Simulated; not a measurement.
## Response of NbN to small distortions

```yaml
crystal:
  lattice:
    - [2.96700, 0.00000, 0.00000]
    - [-1.48350, 2.56950, 0.00000]
    - [0.00000, 0.00000, 5.53800]
  atoms:
    - { symbol: Nb, position: [0.33333, 0.66667, 0.25000] }
    - { symbol: Nb, position: [0.66667, 0.33333, 0.75000] }
    - { symbol: N, position: [0.00000, 0.00000, 0.00000] }
    - { symbol: N, position: [0.00000, 0.00000, 0.50000] }
```

Atom numbers follow the list: Nb1, Nb2, N3, N4.

The geometry is COD entry 1539168, unchecked; take it as a test cell.

Level of theory: DFT, PBE, PAW with the program's default frozen-core files, scalar-relativistic.

Settings: a Γ-centred 14×14×7 k mesh, Fermi–Dirac smearing of 0.05 eV, cutoff 420 eV, no spin polarisation.

The unchanged cell is at 5.40 GPa.

In a metal, stresses and small energies carry noise from the k mesh.

x, y and z are the Cartesian axes of the cell as listed; fractional coordinates follow a strain, and an engineering shear is twice the off-diagonal strain component.

One change gave: energy change +8.1 meV/atom; stress change (xx, yy, zz, yz, xz, xy) 0.45, 0.48, 0.36, -3.99, -3.99, -3.99 GPa, compression positive; change of the force on Nb1 (0.040, -0.002, -0.017) eV/Å. Which change was it?
A. equal xy, yz and zx engineering shear strains of -1 %
B. equal xy, yz and zx engineering shear strains of +3 %
C. equal xy, yz and zx engineering shear strains of +1 %
D. equal xy, yz and zx engineering shear strains of -2 %
E. equal xy, yz and zx engineering shear strains of +2 %
F. equal xy, yz and zx engineering shear strains of -3 %

E. For equal xy, yz and zx engineering shear strains of -2 %: energy change +8.5 meV/atom; stress change (xx, yy, zz, yz, xz, xy) 0.48, 0.48, 0.37, 4.27, 4.28, 4.27 GPa, compression positive; change of the force on Nb1 (-0.071, -0.002, -0.018) eV/Å. For equal xy, yz and zx engineering shear strains of +1 %: energy change +2.0 meV/atom; stress change (xx, yy, zz, yz, xz, xy) 0.12, 0.12, 0.09, -2.04, -2.04, -2.05 GPa, compression positive; change of the force on Nb1 (0.023, 0.000, -0.004) eV/Å. For equal xy, yz and zx engineering shear strains of +3 %: energy change +17.8 meV/atom; stress change (xx, yy, zz, yz, xz, xy) 0.97, 1.10, 0.80, -5.85, -5.87, -5.80 GPa, compression positive; change of the force on Nb1 (0.055, -0.004, -0.039) eV/Å. For equal xy, yz and zx engineering shear strains of -3 %: energy change +19.4 meV/atom; stress change (xx, yy, zz, yz, xz, xy) 1.07, 1.11, 0.85, 6.49, 6.51, 6.44 GPa, compression positive; change of the force on Nb1 (-0.123, -0.004, -0.042) eV/Å. For equal xy, yz and zx engineering shear strains of -1 %: energy change +2.1 meV/atom; stress change (xx, yy, zz, yz, xz, xy) 0.12, 0.12, 0.09, 2.10, 2.11, 2.12 GPa, compression positive; change of the force on Nb1 (-0.030, 0.000, -0.004) eV/Å.

Run times: 7 timed runs behind this (inputs of 4 atoms) took 18 to 36 s of wall time each (median 25 s), on one thread of various Arm Neoverse and Intel Xeon processors. Launch command: `dft run input.yaml --threads 1 --pin off --max-ram 4096MiB --backend cpu --events-out ev --progress --plain --runs-dir out`. The hosts were shared, and the program was a development build.
